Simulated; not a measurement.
CsI:

```xyz
2
Lattice="4.5667 0.0000 0.0000 0.0000 4.5667 0.0000 0.0000 0.0000 4.5667" Properties=species:S:1:pos:R:3 pbc="T T T"
Cs    0.0000    0.0000    0.0000
I     2.2833    2.2833    2.2833
```

| Quantity | Value |
| --- | --- |
| Program | unnamed code |
| Task | relaxation of cell and atoms |
| Functional | revPBE |
| Potentials or basis | built-in PAW |
| Cutoff | 420 eV (not typed: the program's choice for these potentials) |
| k mesh | 6 × 6 × 6 |
| Occupations | fermi-dirac, width 0.05 eV |
| Spin | no spin polarisation |

At the start: volume 47.62 Å³/atom.

Problem. How do energy, volume and symmetry change on relaxing?

Solution. It ends after 5 steps and the volume is 55.89 Å³/atom (+17.4 %); space group Pm-3m (No. 221, to 0.05 Å).

Step by step:
```csv
step,energy change (eV),largest force (eV/Å),volume (Å³)
1,0.0000,0.0000,95.24
2,-0.0417,0.0000,100.01
3,-0.0770,0.0000,109.16
4,-0.0790,0.0000,111.78
5,-0.0796,0.0000,111.78
```

Final structure:
```xyz
2
Lattice="4.8172 0.0000 0.0000 0.0000 4.8172 0.0000 0.0000 0.0000 4.8172" Properties=species:S:1:pos:R:3 pbc="T T T"
Cs    0.0000    0.0000    0.0000
I     2.4086    2.4086    2.4086
```

Caveat: the volume moved by over 15 %; the plane-wave basis is chosen anew once the cell has moved, so the energies of steps on either side of that aren't comparable; the volume moved by +17 % from the deposited cell, more than functionals usually miss; the PAW data sets come from PBE, with cores solved anew for the run's functional, which leaves a small shift of forces and pressure.

Cost: the revPBE cell relaxation behind this (2 atoms in its input) took 12 s on 2 threads of Intel Xeon at 2.5 GHz (Skylake/Cascade Lake), with a peak memory of 0.44 GiB. Launch command: `dft run input.yaml --threads 2 --pin off --max-ram 5632MiB --backend cpu --events-out ev --progress --plain --runs-dir out`. The host was shared with other jobs. The program was a development build.
